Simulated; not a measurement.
**GdZn: levels along high-symmetry lines**

```yaml
crystal:
  lattice:
    - [3.61800, 0.00000, 0.00000]
    - [0.00000, 3.61800, 0.00000]
    - [0.00000, 0.00000, 3.61800]
  atoms:
    - { symbol: Gd, position: [0.00000, 0.00000, 0.00000] }
    - { symbol: Zn, position: [0.50000, 0.50000, 0.50000] }
```

Atoms are numbered in the order listed.

The geometry is COD entry 1522091, unchecked; take it as a test cell.

Where the f shell is localised, expect the real compound to differ from this run without U.

Theory: DFT, PBE, all-electron LAPW, Dirac equation with spin-orbit coupling.

The runs use a Γ-centred 11×11×11 k mesh, Fermi–Dirac smearing of 0.05 eV, basis error target 0.25 meV/atom, spin-polarised from start moments Gd1 7 μB, magnetisation along z, ending with a spin moment of 7.42 μB in the cell.

Points in fractions of the reciprocal vectors of this cell: Γ (0, 0, 0), X (0, 0.5, 0), M (0.5, 0.5, 0), R (0.5, 0.5, 0.5). The path joins them by straight lines in the order Γ–X–M–Γ–R–X–R–M; legs that retrace an earlier one aren't tabulated. Energies are in eV from the Fermi level.

Question: Is there a gap?

Answer: none: bands cross the Fermi level, a metal.

Question: List the levels between -14 and 3 eV at the symmetry points.

Answer: 
Γ: -7.15 (×2), -7.13 (×2), -7.02, -6.78 (×2), -6.77 (×2), -6.69 (×2), -6.64, -4.79, -4.68, -4.60, -4.49, -4.38, -4.24, -4.13, -0.47 (×2), 0.38, 0.52, 0.57, 0.59 (×2), 0.66, 0.77, 0.93, 0.95
X: -7.11, -7.10, -7.06, -7.05, -6.76, -6.75, -6.72, -6.70, -6.70 (×2), -4.82, -4.66, -4.62, -4.45, -4.40, -4.22, -4.17, -3.80, -3.67, -3.53, -2.90, -0.04, 0.42, 0.55, 0.56, 0.77, 0.81, 0.96, 1.05, 1.14, 1.20, 1.23, 1.90 (×2)
M: -7.14 (×2), -7.13, -7.12, -6.81 (×3), -6.79, -6.64, -6.62, -4.79, -4.67, -4.64, -4.44, -4.43, -4.23, -4.13, -4.09, -3.85, -0.22, -0.16, -0.07, 0.15, 0.21, 0.48, 0.52, 0.79, 0.83, 0.86, 0.94, 1.19, 1.25, 2.57, 2.68
R: -7.05 (×2), -7.04 (×2), -6.78, -6.78, -6.62 (×2), -6.61 (×2), -4.78, -4.73, -4.58, -4.51, -4.35, -4.28, -4.12, -2.08, -2.07 (×2), -1.62 (×3), -1.12, -0.43, 0.44, 0.65, 0.71, 0.74, 0.86, 1.04, 1.44

The run behind this (2 atoms in its input) took 14 min (wall time) on one thread (processor not recorded). The program was a development build.
